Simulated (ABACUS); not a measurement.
**MnH2O2 (Pyrochroite) under changes of volume**

One of the cells (8.196 Å³/atom); the others are scaled copies at fixed shape and fractional positions:

```
Mn O H
1.0
     3.25000    0.00000    0.00000
    -1.62500    2.81458    0.00000
     0.00000    0.00000    4.48000
Mn O H
1 2 2
Direct
  0.00000 0.00000 0.00000
  0.66667 0.33333 0.77400
  0.33333 0.66667 0.22600
  0.66667 0.33333 0.55400
  0.33333 0.66667 0.44600
```

| Property | Result |
| --- | --- |
| Program | ABACUS 3.10.1 |
| Functional | PBE |
| Potentials or basis | PseudoDojo NC SR 0.4.1 PBE standard |
| Cutoff | 1320 eV |
| Density cutoff | 5279 eV |
| Basis | plane waves |
| k mesh | 9 × 9 × 6 |
| Occupations | fermi-dirac, width 0.05 eV |
| Spin | collinear spin, ferromagnetic start |
| Starting moments | [4.0, 0.0, 0.0, 0.0, 0.0] μB |

```tsv
volume (Å³/atom)	energy over the lowest point (meV/atom)	pressure (GPa)	gap on the mesh (eV)	largest force (eV/Å)
7.704	?	?	?	?
7.868	45.58	17.4	0.39	1.304
8.032	29.73	13.6	0.39	1.412
8.196	17.57	10.2	0.40	1.516
8.360	8.76	7.1	0.40	1.616
8.524	3.00	4.2	0.41	1.714
8.688	0.00	1.7	0.41	1.808
```

Question: What does the run at 7.704 Å³/atom give?

Answer: Energy over the lowest point 65.51 meV/atom; pressure 21.6 GPa; gap on the mesh 0.39 eV; largest force 1.192 eV/Å.

Worked out: A Birch-Murnaghan fit of order 3 (a polynomial in V^(-2/3)) to the other rows has its minimum at 8.80 Å³/atom, just outside them, with B0 = V·E''(V) = 123 GPa and B' = 4.1 at fixed shape and positions, which overstates the stiffness. It gives 65.50 meV/atom at 7.704 Å³/atom, against the run's 65.51, and -dE/dV = 21.6 GPa, against 21.6. A straight line through the other rows of the gap, of slope 0.231 eV per unit of ln V, extrapolates to 0.38 eV, against the run's 0.39.

Energies are extrapolated to zero smearing.

Caveats: an odd mesh through Γ misses points on the zone boundary, where band edges often lie; a cell with one magnetic atom can't hold antiferromagnetic order, which such compounds often take; forces of over 1 eV/Å show positions far from the minimum, so gaps and moduli don't describe the material at rest.

Time and hardware: 7 timed runs behind this (PBE equation of state; inputs of 5 atoms) took 34 to 38 s of wall time each (median 36 s), on 4 MPI ranks of AMD EPYC 9R14 (Zen 4). Launch command: `OMP_NUM_THREADS=1 mpirun -np 4 abacus > log`. The hosts were shared, so the times are rough.
